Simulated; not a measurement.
## RbSbF$_{6}$: input, output and frames of a trajectory

All numbers below come from DFT PBEsol, scalar-relativistic, plane waves, PAW. Cutoff 420 eV, shifted (0.5, 0.5, 0.5 steps) 2×2×2 k-points, Fermi–Dirac smearing of 0.069 eV. The mesh is coarse. No spin polarisation.

16 atoms, starting at 1.02 times the perfect crystal's volume (space group R-3, the cell as given, not relaxed at this level); Nosé–Hoover thermostat at 800 K, fixed cell; 37 steps of 2 fs. The run is short and not equilibrated.

The calculation finished and met its thresholds.

Time: 61 s on 4 threads of Arm Neoverse V2 (shared host), peak memory 0.73 GiB.

Command:
```bash
dft run input.yaml --threads 4 --pin off --max-ram 5120MiB --backend cpu --events-out ev --progress --plain --runs-dir out
```

Input:
```yaml
crystal:
  lattice:
    - [-3.7995611784, -2.1936776692, 5.1200782312]
    - [3.7995611784, -2.1936776692, 5.1200782312]
    - [0.0, 4.3873553383, 5.1200782312]
  atoms:
    - { symbol: Rb, position: [0.25, 0.25, 0.25] }
    - { symbol: Rb, position: [0.75, 0.75, 0.75] }
    - { symbol: Sb, position: [0.0, 0.0, 0.0] }
    - { symbol: Sb, position: [0.5, 0.5, 0.5] }
    - { symbol: F, position: [0.517912895, 0.404454465, 0.798160985] }
    - { symbol: F, position: [0.017912895, 0.904454465, 0.298160985] }
    - { symbol: F, position: [0.404454465, 0.798160985, 0.517912895] }
    - { symbol: F, position: [0.904454465, 0.298160985, 0.017912895] }
    - { symbol: F, position: [0.701839015, 0.982087105, 0.095545535] }
    - { symbol: F, position: [0.201839015, 0.482087105, 0.595545535] }
    - { symbol: F, position: [0.095545535, 0.701839015, 0.982087105] }
    - { symbol: F, position: [0.595545535, 0.201839015, 0.482087105] }
    - { symbol: F, position: [0.982087105, 0.095545535, 0.701839015] }
    - { symbol: F, position: [0.482087105, 0.595545535, 0.201839015] }
    - { symbol: F, position: [0.798160985, 0.517912895, 0.404454465] }
    - { symbol: F, position: [0.298160985, 0.017912895, 0.904454465] }
basis:
  ecutwfc: 420
kpoints:
  mp_grid: { grid: [2, 2, 2], shift: [0.5, 0.5, 0.5] }
hamiltonian:
  xc: pbesol
scf:
  occupations: { method: fermi_dirac, width: 0.0689 }
  lower_state_search: "off"
  convergence: { dr2_threshold: 1.0e-07 }
output:
  forces: true
  stress: true
md:
  timestep: 2.0
  n_steps: 37
  ensemble: nvt_nose_hoover
  temperature: 800.0
  initial_velocities: maxwell_boltzmann
  seed: 14027
```

Output (its end):
```
...
SCF converged after 7 iterations
Free energy (F): -28862.024671 eV
Harris-Foulkes:  -28862.024671 eV  (|F-HF|=5.37e-9)
Internal energy: -28862.024671 eV  (E = F + TS)
E sigma→0 (E₀):  -28862.024671 eV
Fermi energy:    3.584639 eV
--- Per-component energies (eV) ---
  E_band       = -1189.938029
  E_kinetic    = 3281.027889
  E_local      = -13780.420992  (includes V_loc(G=0)·N_el)
  E_nonlocal   = 1984.718536
  E_hartree    = 5448.108997
  E_xc         = -1473.735698
  E_vxc        = -1678.879780  (∫ρ·V_xc dr)
  E_paw        = -16484.551784  (= ΣΔE_a)
  E_vpaw       = -1892.628862  (= ΣTr[D̂ρ^β])
  E_aug_tail   = 0.024273  (compensation charges beyond the density's cutoff)
  E_ewald      = -7838.616260
  E_core_change = 1.420367  (= ΣΔE_core)
  E_smearing   = -0.000000  (= −TS)
  E_closure    = 0.000000  (closes the sum)
  Σ components = -28862.024671   (vs F -28862.024671, Δ=0.00e0)
--- Forces (eV/Å), atoms counted from 1 ---
  atom   1  Rb    -0.50317372     0.32606471     0.14590134
  atom   2  Rb     0.38513591     0.27249877    -0.13459768
  atom   3  Sb    -0.60149851    -0.56223247     0.52236254
  atom   4  Sb     1.28973591    -0.54952288    -1.86989696
  atom   5  F     -0.07376324     0.03130074    -0.05130503
  atom   6  F      0.24042265    -0.49058789     0.08230571
  atom   7  F     -0.65870579    -0.39678732     0.26745864
  atom   8  F      0.03862730    -0.16777872     0.39635732
  atom   9  F      1.26896256     0.88849185    -1.19584196
  atom  10  F     -0.93718338     0.09832369     0.03594016
  atom  11  F     -1.04280270     0.63433570    -0.50465698
  atom  12  F      0.29842566    -0.05313126     0.36771780
  atom  13  F      1.08410384    -0.40370652     0.04116127
  atom  14  F     -0.52827767     1.02905594     0.64445167
  atom  15  F     -0.42597804     0.01374114     0.50762178
  atom  16  F      0.16604637    -0.67001228     0.74514279
  max |Σ_I F_I| component: 1.22e-4 eV/Å
--- Stress (GPa, compression-positive) ---
        3.431929       0.129159      -0.621896
        0.129157       2.673429      -2.478948
       -0.621895      -2.478947       3.092285
  P = ⅓ Tr σ = 3.0659 GPa (30.659 kbar)
--- MD trajectory: 37 steps, t = 0.0 → 74.0 fs ---
  final state: T = 458.7 K   F+E_penalty+E_count = -28862.02467100 eV   E_kin = 0.889366 eV
  conserved energy: peak-to-peak 5.625e-3 eV (3.515e-4 eV/atom) over 74.0 fs
```

Frames along the run (Å, eV/Å; dE is the potential energy from the first frame):

```xyz
16
Lattice="-3.800 -2.194 5.120 3.800 -2.194 5.120 0.000 4.387 5.120" Properties=species:S:1:pos:R:3:forces:R:3 pbc="T T T" time_fs=0.00 dE_eV=0.0000 T_K=800
Rb    0.000    0.000    3.840    0.000    0.000    0.000
Rb    0.000    0.000   11.520    0.000    0.000    0.000
Sb    0.000    0.000    0.000    0.000    0.000    0.000
Sb    0.000    0.000    7.680    0.000    0.000    0.000
F    -0.431    1.478    8.809    0.041   -0.074   -0.052
F     3.368   -0.715    6.249    0.041   -0.074   -0.052
F     1.496   -0.366    8.809   -0.085    0.001   -0.051
F    -2.304   -2.560    6.249   -0.085    0.001   -0.052
F     1.065   -3.275    9.111   -0.044   -0.073    0.052
F     1.065    1.113    6.551   -0.044   -0.072    0.052
F     2.304    2.560    9.111    0.085   -0.001    0.052
F    -1.496    0.366    6.551    0.085   -0.001    0.052
F    -3.368    0.715    9.111   -0.041    0.074    0.052
F     0.431   -1.478    6.551   -0.041    0.074    0.051
F    -1.065   -1.113    8.809    0.044    0.073   -0.052
F    -1.065    3.275    6.249    0.044    0.073   -0.052
16
Lattice="-3.800 -2.194 5.120 3.800 -2.194 5.120 0.000 4.387 5.120" Properties=species:S:1:pos:R:3:forces:R:3 pbc="T T T" time_fs=6.00 dE_eV=0.2031 T_K=696
Rb    0.015   -0.017    3.830   -0.036    0.037   -0.020
Rb   -0.009   -0.006   11.525    0.010   -0.009   -0.026
Sb   -0.030    0.018   -0.016    0.851   -0.708    2.355
Sb    0.017   -0.008    7.680    0.115   -0.114   -1.132
F    -0.454    1.425    8.827    0.091    0.315    0.045
F     3.393   -0.726    6.309   -0.031   -0.037   -0.233
F     1.489   -0.352    8.853   -0.035   -0.022   -0.265
F    -2.319   -2.593    6.213   -0.007    0.107   -0.012
F     1.033   -3.308    9.160    0.952    1.100   -0.966
F     1.058    1.138    6.530   -0.117   -0.459    0.372
F     2.337    2.608    9.128   -1.235    0.226   -0.738
F    -1.472    0.409    6.524    0.370   -0.226    0.283
F    -3.371    0.762    9.108   -0.114   -0.484   -0.331
F     0.424   -1.541    6.538   -0.103    0.838    0.525
F    -1.047   -1.095    8.797   -0.259   -0.341    0.151
F    -1.009    3.310    6.300   -0.451   -0.223   -0.006
16
Lattice="-3.800 -2.194 5.120 3.800 -2.194 5.120 0.000 4.387 5.120" Properties=species:S:1:pos:R:3:forces:R:3 pbc="T T T" time_fs=12.00 dE_eV=0.5709 T_K=509
Rb    0.029   -0.034    3.820   -0.074    0.071   -0.021
Rb   -0.018   -0.013   11.529    0.017   -0.021   -0.048
Sb   -0.058    0.035   -0.025    1.410   -1.253    3.848
Sb    0.033   -0.016    7.677    0.074   -0.065   -1.596
F    -0.474    1.378    8.846    0.146    0.589    0.064
F     3.418   -0.737    6.364   -0.098    0.004   -0.424
F     1.480   -0.339    8.893    0.033   -0.047   -0.436
F    -2.334   -2.624    6.177    0.127    0.196    0.049
F     1.018   -3.322    9.192    1.595    1.863   -1.575
F     1.050    1.155    6.516   -0.050   -0.666    0.540
F     2.348    2.661    9.131   -2.017    0.382   -1.190
F    -1.442    0.448    6.502    0.462   -0.403    0.400
F    -3.377    0.801    9.099   -0.238   -0.810   -0.566
F     0.416   -1.589    6.535   -0.076    1.242    0.730
F    -1.034   -1.083    8.787   -0.475   -0.658    0.263
F    -0.961    3.341    6.350   -0.835   -0.425   -0.038
16
Lattice="-3.800 -2.194 5.120 3.800 -2.194 5.120 0.000 4.387 5.120" Properties=species:S:1:pos:R:3:forces:R:3 pbc="T T T" time_fs=18.00 dE_eV=0.6734 T_K=457
Rb    0.043   -0.050    3.810   -0.127    0.106    0.009
Rb   -0.026   -0.019   11.534    0.026   -0.023   -0.065
Sb   -0.082    0.048   -0.025    1.710   -0.852    3.076
Sb    0.051   -0.025    7.669   -0.240    0.001   -1.175
F    -0.493    1.341    8.866    0.235    0.650   -0.052
F     3.440   -0.748    6.412   -0.153    0.048   -0.597
F     1.473   -0.327    8.924    0.102   -0.066   -0.564
F    -2.347   -2.651    6.141    0.252    0.264    0.093
F     1.031   -3.304    9.196    1.062    1.459   -1.121
F     1.040    1.161    6.512    0.172   -0.657    0.522
F     2.324    2.720    9.115   -1.414    0.146   -0.686
F    -1.403    0.479    6.488    0.334   -0.508    0.379
F    -3.386    0.826    9.080   -0.453   -0.673   -0.488
F     0.406   -1.615    6.545    0.019    1.305    0.691
F    -1.029   -1.083    8.782   -0.469   -0.711    0.173
F    -0.928    3.365    6.400   -1.055   -0.488   -0.194
16
Lattice="-3.800 -2.194 5.120 3.800 -2.194 5.120 0.000 4.387 5.120" Properties=species:S:1:pos:R:3:forces:R:3 pbc="T T T" time_fs=22.00 dE_eV=0.6678 T_K=461
Rb    0.052   -0.061    3.804   -0.178    0.138    0.043
Rb   -0.032   -0.024   11.537    0.036   -0.017   -0.077
Sb   -0.096    0.055   -0.019    1.817   -0.307    1.784
Sb    0.062   -0.030    7.662   -0.580    0.036   -0.459
F    -0.502    1.323    8.879    0.306    0.586   -0.185
F     3.454   -0.755    6.437   -0.183    0.089   -0.676
F     1.469   -0.319    8.940    0.144   -0.078   -0.620
F    -2.353   -2.667    6.118    0.300    0.297    0.103
F     1.051   -3.276    9.187    0.300    0.785   -0.484
F     1.036    1.158    6.514    0.394   -0.538    0.413
F     2.293    2.762    9.096   -0.547   -0.188   -0.033
F    -1.374    0.495    6.482    0.136   -0.530    0.292
F    -3.397    0.835    9.062   -0.613   -0.385   -0.290
F     0.399   -1.619    6.559    0.111    1.155    0.538
F    -1.030   -1.091    8.781   -0.346   -0.593    0.016
F    -0.917    3.376    6.431   -1.098   -0.450   -0.365
16
Lattice="-3.800 -2.194 5.120 3.800 -2.194 5.120 0.000 4.387 5.120" Properties=species:S:1:pos:R:3:forces:R:3 pbc="T T T" time_fs=28.00 dE_eV=0.7891 T_K=402
Rb    0.065   -0.077    3.794   -0.284    0.209    0.101
Rb   -0.041   -0.030   11.541    0.055    0.003   -0.097
Sb   -0.111    0.065   -0.006    1.846    0.236    0.013
Sb    0.077   -0.039    7.651   -1.138    0.175    0.978
F    -0.512    1.304    8.896    0.396    0.420   -0.390
F     3.471   -0.764    6.466   -0.215    0.182   -0.707
F     1.465   -0.309    8.953    0.203   -0.097   -0.647
F    -2.358   -2.687    6.085    0.305    0.319    0.108
F     1.084   -3.224    9.168   -0.698   -0.143    0.342
F     1.035    1.145    6.523    0.774   -0.242    0.157
F     2.240    2.820    9.068    0.632   -0.696    0.819
F    -1.328    0.511    6.477   -0.277   -0.493    0.073
F    -3.423    0.844    9.032   -0.788    0.094    0.072
F     0.391   -1.608    6.587    0.291    0.614    0.112
F    -1.038   -1.110    8.778   -0.090   -0.288   -0.249
F    -0.916    3.385    6.472   -1.012   -0.293   -0.684
16
Lattice="-3.800 -2.194 5.120 3.800 -2.194 5.120 0.000 4.387 5.120" Properties=species:S:1:pos:R:3:forces:R:3 pbc="T T T" time_fs=34.00 dE_eV=1.0197 T_K=289
Rb    0.077   -0.092    3.784   -0.415    0.297    0.147
Rb   -0.049   -0.037   11.544    0.077    0.029   -0.121
Sb   -0.122    0.076    0.006    1.728    0.312   -1.033
Sb    0.089   -0.046    7.643   -1.559    0.564    2.347
F    -0.515    1.293    8.905    0.426    0.278   -0.518
F     3.485   -0.769    6.482   -0.231    0.304   -0.621
F     1.465   -0.300    8.955    0.265   -0.129   -0.590
F    -2.357   -2.700    6.054    0.244    0.310    0.122
F     1.105   -3.174    9.154   -1.231   -0.702    0.794
F     1.049    1.129    6.536    1.053    0.041   -0.079
F     2.198    2.867    9.055    1.327   -1.046    1.281
F    -1.287    0.519    6.473   -0.687   -0.396   -0.175
F    -3.463    0.855    9.002   -0.827    0.423    0.362
F     0.388   -1.586    6.616    0.496   -0.237   -0.492
F    -1.046   -1.135    8.771    0.125    0.027   -0.430
F    -0.934    3.390    6.501   -0.792   -0.075   -0.996
16
Lattice="-3.800 -2.194 5.120 3.800 -2.194 5.120 0.000 4.387 5.120" Properties=species:S:1:pos:R:3:forces:R:3 pbc="T T T" time_fs=40.00 dE_eV=1.1116 T_K=247
Rb    0.088   -0.105    3.775   -0.526    0.363    0.168
Rb   -0.057   -0.044   11.547    0.105    0.057   -0.140
Sb   -0.128    0.088    0.016    1.509    0.161   -1.450
Sb    0.096   -0.053    7.641   -1.689    1.057    2.958
F    -0.510    1.288    8.905    0.379    0.229   -0.524
F     3.494   -0.769    6.487   -0.227    0.421   -0.445
F     1.470   -0.294    8.947    0.329   -0.180   -0.447
F    -2.352   -2.708    6.025    0.153    0.271    0.157
F     1.104   -3.136    9.154   -1.370   -0.939    0.942
F     1.081    1.112    6.547    1.027    0.109   -0.127
F     2.179    2.894    9.065    1.544   -1.179    1.402
F    -1.259    0.519    6.467   -0.878   -0.301   -0.317
F    -3.519    0.873    8.979   -0.721    0.518    0.504
F     0.395   -1.569    6.638    0.646   -0.975   -0.998
F    -1.053   -1.159    8.756    0.229    0.257   -0.479
F    -0.966    3.393    6.512   -0.511    0.130   -1.202
16
Lattice="-3.800 -2.194 5.120 3.800 -2.194 5.120 0.000 4.387 5.120" Properties=species:S:1:pos:R:3:forces:R:3 pbc="T T T" time_fs=46.00 dE_eV=0.9070 T_K=358
Rb    0.096   -0.118    3.767   -0.568    0.373    0.165
Rb   -0.065   -0.050   11.550    0.143    0.086   -0.149
Sb   -0.129    0.101    0.022    1.270   -0.043   -1.304
Sb    0.099   -0.056    7.647   -1.435    1.127    2.302
F    -0.499    1.286    8.896    0.259    0.300   -0.397
F     3.500   -0.761    6.484   -0.197    0.480   -0.236
F     1.481   -0.291    8.930    0.369   -0.246   -0.251
F    -2.344   -2.711    5.999    0.073    0.206    0.212
F     1.078   -3.114    9.171   -1.192   -0.909    0.844
F     1.133    1.097    6.556    0.638   -0.074    0.043
F     2.187    2.901    9.101    1.262   -1.040    1.210
F    -1.245    0.513    6.454   -0.731   -0.266   -0.256
F    -3.588    0.900    8.965   -0.489    0.366    0.468
F     0.413   -1.568    6.641    0.616   -0.978   -1.013
F    -1.056   -1.180    8.733    0.210    0.358   -0.402
F    -1.008    3.398    6.501   -0.227    0.259   -1.234
16
Lattice="-3.800 -2.194 5.120 3.800 -2.194 5.120 0.000 4.387 5.120" Properties=species:S:1:pos:R:3:forces:R:3 pbc="T T T" time_fs=52.00 dE_eV=0.5797 T_K=538
Rb    0.102   -0.129    3.759   -0.537    0.332    0.149
Rb   -0.073   -0.056   11.552    0.196    0.120   -0.149
Sb   -0.127    0.113    0.024    1.146   -0.353   -0.436
Sb    0.098   -0.056    7.660   -0.817    0.623    0.665
F    -0.482    1.290    8.879    0.091    0.473   -0.161
F     3.502   -0.745    6.476   -0.139    0.439   -0.048
F     1.499   -0.292    8.908    0.330   -0.316   -0.057
F    -2.335   -2.711    5.976    0.029    0.116    0.280
F     1.031   -3.109    9.204   -0.659   -0.553    0.450
F     1.196    1.080    6.566    0.050   -0.336    0.286
F     2.218    2.889    9.158    0.339   -0.561    0.611
F    -1.245    0.503    6.437   -0.353   -0.286   -0.027
F    -3.667    0.935    8.959   -0.150   -0.021    0.247
F     0.442   -1.584    6.627    0.383   -0.259   -0.533
F    -1.055   -1.194    8.702    0.073    0.313   -0.214
F    -1.055    3.409    6.467    0.017    0.269   -1.064
16
Lattice="-3.800 -2.194 5.120 3.800 -2.194 5.120 0.000 4.387 5.120" Properties=species:S:1:pos:R:3:forces:R:3 pbc="T T T" time_fs=56.00 dE_eV=0.4879 T_K=596
Rb    0.105   -0.136    3.754   -0.496    0.298    0.137
Rb   -0.077   -0.060   11.553    0.240    0.144   -0.146
Sb   -0.124    0.121    0.025    1.183   -0.728    0.592
Sb    0.096   -0.056    7.670   -0.271    0.190   -0.530
F    -0.470    1.297    8.866   -0.021    0.600    0.015
F     3.502   -0.729    6.470   -0.084    0.348    0.050
F     1.514   -0.297    8.892    0.231   -0.356    0.042
F    -2.328   -2.709    5.963    0.024    0.045    0.327
F     0.991   -3.111    9.231   -0.068   -0.081   -0.023
F     1.240    1.066    6.576   -0.340   -0.455    0.408
F     2.244    2.875    9.204   -0.671   -0.053   -0.043
F    -1.249    0.493    6.425   -0.081   -0.301    0.153
F    -3.722    0.958    8.957    0.118   -0.364    0.025
F     0.466   -1.598    6.612    0.171    0.307   -0.132
F    -1.054   -1.200    8.678   -0.072    0.211   -0.037
F    -1.087    3.418    6.434    0.138    0.196   -0.837
16
Lattice="-3.800 -2.194 5.120 3.800 -2.194 5.120 0.000 4.387 5.120" Properties=species:S:1:pos:R:3:forces:R:3 pbc="T T T" time_fs=62.00 dE_eV=0.6593 T_K=526
Rb    0.108   -0.145    3.747   -0.445    0.266    0.127
Rb   -0.083   -0.066   11.554    0.306    0.184   -0.142
Sb   -0.116    0.131    0.028    1.197   -1.493    2.260
Sb    0.093   -0.054    7.683    0.576   -0.285   -1.878
F    -0.452    1.318    8.846   -0.136    0.673    0.191
F     3.501   -0.701    6.462    0.017    0.131    0.144
F     1.541   -0.309    8.870   -0.035   -0.397    0.132
F    -2.317   -2.706    5.949    0.045   -0.063    0.389
F     0.932   -3.114    9.270    1.033    0.886   -0.960
F     1.301    1.037    6.597   -0.799   -0.479    0.462
F     2.269    2.854    9.271   -2.294    0.760   -1.074
F    -1.255    0.473    6.410    0.231   -0.284    0.366
F    -3.803    0.987    8.955    0.525   -0.805   -0.271
F     0.505   -1.614    6.587   -0.141    0.925    0.351
F    -1.053   -1.207    8.643   -0.314    0.017    0.252
F    -1.133    3.435    6.370    0.234   -0.036   -0.349
16
Lattice="-3.800 -2.194 5.120 3.800 -2.194 5.120 0.000 4.387 5.120" Properties=species:S:1:pos:R:3:forces:R:3 pbc="T T T" time_fs=68.00 dE_eV=0.8666 T_K=437
Rb    0.109   -0.154    3.740   -0.440    0.274    0.133
Rb   -0.088   -0.071   11.554    0.358    0.229   -0.137
Sb   -0.105    0.137    0.037    0.516   -1.654    2.433
Sb    0.091   -0.053    7.692    1.183   -0.481   -2.332
F    -0.435    1.351    8.830   -0.145    0.473    0.157
F     3.500   -0.669    6.456    0.132   -0.166    0.152
F     1.567   -0.328    8.849   -0.374   -0.411    0.187
F    -2.305   -2.704    5.942    0.070   -0.144    0.419
F     0.891   -3.101    9.292    1.688    1.467   -1.568
F     1.349    0.999    6.626   -1.022   -0.295    0.338
F     2.254    2.846    9.320   -2.557    1.041   -1.255
F    -1.258    0.447    6.401    0.361   -0.200    0.446
F    -3.876    1.002    8.948    0.861   -0.839   -0.281
F     0.542   -1.614    6.568   -0.388    1.162    0.613
F    -1.058   -1.213    8.611   -0.467   -0.087    0.462
F    -1.175    3.452    6.300    0.224   -0.368    0.232
16
Lattice="-3.800 -2.194 5.120 3.800 -2.194 5.120 0.000 4.387 5.120" Properties=species:S:1:pos:R:3:forces:R:3 pbc="T T T" time_fs=74.00 dE_eV=0.8527 T_K=459
Rb    0.109   -0.161    3.734   -0.503    0.326    0.146
Rb   -0.091   -0.075   11.554    0.385    0.272   -0.135
Sb   -0.092    0.139    0.053   -0.601   -0.562    0.522
Sb    0.092   -0.053    7.694    1.290   -0.550   -1.870
F    -0.422    1.393    8.816   -0.074    0.031   -0.051
F     3.501   -0.640    6.453    0.240   -0.491    0.082
F     1.587   -0.355    8.831   -0.659   -0.397    0.267
F    -2.292   -2.705    5.943    0.039   -0.168    0.396
F     0.878   -3.063    9.288    1.269    0.888   -1.196
F     1.378    0.956    6.662   -0.937    0.098    0.036
F     2.195    2.856    9.349   -1.043    0.634   -0.505
F    -1.254    0.418    6.400    0.298   -0.053    0.368
F    -3.935    1.003    8.936    1.084   -0.404    0.041
F     0.572   -1.593    6.559   -0.528    1.029    0.644
F    -1.071   -1.221    8.587   -0.426    0.014    0.508
F    -1.215    3.462    6.232    0.166   -0.670    0.745
```